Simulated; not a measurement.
What does this script print? It uses the DFT code, driven from Python.

The script, `tl3sbs3_scf.py`:
```python
'''SCF run for Tl3SbS3.'''

from pathlib import Path
import warnings

import dft
import numpy as np

warnings.simplefilter('ignore', dft.DeckWarning)

lattice = dft.Lattice.of(
    (4.83426, 2.79106, 2.50817),
    (-4.83426, 2.79106, 2.50817),
    (0.0, -5.58213, 2.50817),
)
sites = [
    ('Tl', (0.56132, 0.56132, 0.17259)),
    ('Tl', (0.56132, 0.17259, 0.56132)),
    ('Tl', (0.17259, 0.56132, 0.56132)),
    ('Sb', (0.9926, 0.9926, 0.9926)),
    ('S', (0.58044, 0.96562, 0.96562)),
    ('S', (0.96562, 0.96562, 0.58044)),
    ('S', (0.96562, 0.58044, 0.96562)),
]
system = dft.Crystal(lattice=lattice)
for symbol, position in sites:
    system = system.atom(symbol, position)

# functional, basis and sampling
setup = system.calculation()
setup = setup.functional('LDA').kpoints(3, 3, 3)
setup = setup.occupations('fixed')
setup = setup.density().potential()
setup = setup.electron_localization_function().output_files(volumetric_format='npy')
setup = setup.band_table().stress()
out = setup.run()
report = out.report

for key in ('converged', 'n_iterations', 'n_electrons', 'n_kpoints', 'n_pw', 'n_symmetry_ops', 'free_energy_ev', 'fermi_energy_ev'):
    print(f'{key:18s} {report[key]}')

folder = Path(out.write_results('fields'))
for name in sorted(p.name for p in folder.glob('*.npy')):
    field = np.load(folder / name)
    print(f'{name:16s} {str(field.shape):16s} min {field.min():10.4f}  mean {field.mean():10.4f}  max {field.max():10.4f}')

print(setup.to_yaml())

edges = report.get('band_edges_ev')
if edges:
    print(f'band edges on the mesh: {edges[0]:.3f} and {edges[1]:.3f} eV, gap {edges[1] - edges[0]:.3f} eV')
else:
    print('no band edges reported; Fermi level', round(report['fermi_energy_ev'], 3), 'eV')

v = out.potential()
line = v.v_es_ev.mean(axis=(0, 1))
print('planar mean of the electrostatic potential along the third grid axis (eV):')
print(np.round(line[:: max(len(line) // 12, 1)], 3))

# pressure is a third of the trace
stress = np.array(report['stress_gpa'])
print(f'pressure {np.trace(stress) / 3:.3f} GPa')
print(np.round(stress, 3) + 0.0)
```

```console
$ python tl3sbs3_scf.py
converged          True
n_iterations       7
n_electrons        72.0
n_kpoints          6
n_pw               3981
n_symmetry_ops     6
free_energy_ev     -42385.947964942294
fermi_energy_ev    5.816627704704209
elf.npy          (45, 45, 45)     min     0.0000  mean     0.2878  max     0.9089
rho.npy          (45, 45, 45)     min     0.0137  mean     0.3546  max    22.6072
v_es.npy         (45, 45, 45)     min   -40.5720  mean     4.0172  max    11.1489
v_tot.npy        (45, 45, 45)     min   -68.2141  mean    -5.5144  max     6.5274
crystal:
  lattice:
    - [4.83426, 2.79106, 2.50817]
    - [-4.83426, 2.79106, 2.50817]
    - [0.0, -5.58213, 2.50817]
  atoms:
    - { symbol: Tl, position: [0.56132, 0.56132, 0.17259] }
    - { symbol: Tl, position: [0.56132, 0.17259, 0.56132] }
    - { symbol: Tl, position: [0.17259, 0.56132, 0.56132] }
    - { symbol: Sb, position: [0.9926, 0.9926, 0.9926] }
    - { symbol: S, position: [0.58044, 0.96562, 0.96562] }
    - { symbol: S, position: [0.96562, 0.96562, 0.58044] }
    - { symbol: S, position: [0.96562, 0.58044, 0.96562] }
kpoints:
  mp_grid:
    grid: [3, 3, 3]
hamiltonian:
  xc: lda
scf:
  occupations:
    method: fixed
output:
  write_density: true
  write_potential: true
  volumetric_format: npy
  elf: true
  stress: true
  eigenvalues: true

band edges on the mesh: 5.817 and 7.417 eV, gap 1.600 eV
planar mean of the electrostatic potential along the third grid axis (eV):
[ 0.672  1.389  3.822  5.602  7.018  8.384  7.226  2.638 -0.625 -0.557
  2.756  7.576  8.151  4.668  1.559]
pressure -2.807 GPa
[[-2.792  0.     0.   ]
 [ 0.    -2.792  0.   ]
 [ 0.     0.    -2.837]]
```

Reading the output:
- Total energies depend on the potentials; only differences at equal settings carry meaning. A total without «per atom» is that of the cell as typed.
- Along an axis with an odd division the mesh misses the point at one half; a gap read on a finite mesh is an upper bound on this functional's gap.
- Spin-orbit coupling, left out here, can change this gap by several tenths of an eV, and inverted bands can meet off the mesh.
- The Fermi level of a run with fixed occupations marks the highest occupied state on its mesh, not mid-gap.
- Only differences from the Fermi energy are physical; the zero of the scale is a convention.
- Pressure is positive in compression.
- Grid values close to the nuclei reflect the PAW or pseudopotential construction, not the all-electron fields.
- The structure comes from a database of computed cells and needn't be a stable or known phase.
- Gaps and levels are Kohn-Sham values on a finite set of k-points, without spin-orbit coupling.

(Lines on the test bed's own set-up are left out of the output.)

Timing: 3 timed runs behind this (inputs of 7 atoms) needed 6.7 to 9.2 s of wall time each, on one thread (processor not recorded). The program was a development build.
